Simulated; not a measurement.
The system is Ga2O3.

```xyz
10
Lattice="2.5879 1.4655 4.3652 -2.3592 1.5419 4.2134 0.1805 -3.3804 4.4091" Properties=species:S:1:pos:R:3 pbc="T T T"
Ga    0.0309   -0.1426    4.5307
Ga    0.0656   -0.0339    1.8673
Ga    0.2201   -0.1871    8.3629
Ga    0.3181   -0.3293   11.0919
O    -0.7770    1.4584    7.5681
O    -0.4914   -1.9835    7.6013
O     1.9957   -0.0728    7.6518
O     1.2031   -1.8266    5.4588
O     0.9167    1.4940    5.4508
O    -1.4356   -0.2417    5.3545
```

The cell isn't the ideal one: all atoms moved at random, sigma 0.05 Å a component, cell strained at random, sigma 0.1.

Base run:

| Property | Result |
| --- | --- |
| Program | unnamed code |
| Functional | r2SCAN |
| Potentials or basis | built-in PAW |
| Cutoff | 500 eV |
| Density cutoff | 2000 eV |
| k mesh | 7 × 7 × 6 |
| Occupations | fermi-dirac, width 0.05 eV |
| Spin | no spin polarisation |

Its results: band gap on the k mesh 2.04 eV, indirect (least direct gap 2.09 eV); pressure -9.3 GPa; largest force 4.845 eV/Å.

Q: The run is repeated on the same cell with these changes: functional from r2SCAN to LDA; cutoff from 500 eV to 420 eV; density cutoff from 2000 eV to 1680 eV. What comes out?

A: Band gap on the k mesh 1.37 eV, indirect (least direct gap 1.43 eV); pressure -13.5 GPa; largest force 4.528 eV/Å.

r2SCAN gives the wider gap, since meta-GGAs in the generalised Kohn-Sham scheme recover part of the derivative discontinuity.

Caveats: the PAW data sets come from PBE, with cores solved anew for the run's functional, which leaves a small shift of forces and pressure; forces of over 1 eV/Å show positions far from the minimum, so gaps and moduli don't describe the material at rest.

Not every run made on this cell is shown here.

Wall-clock times with 10 atoms in the input: LDA band structure, 56 s; r2SCAN band structure, 80 s. They ran on 4 threads of Arm Neoverse V1. Launch command: `dft run input.yaml --threads 4 --pin off --max-ram 11264MiB --backend cpu --events-out ev --progress --plain --runs-dir out`. The times give a sense of scale, and aren't a controlled comparison. The hosts were shared, so the times are rough. The program was a development build.
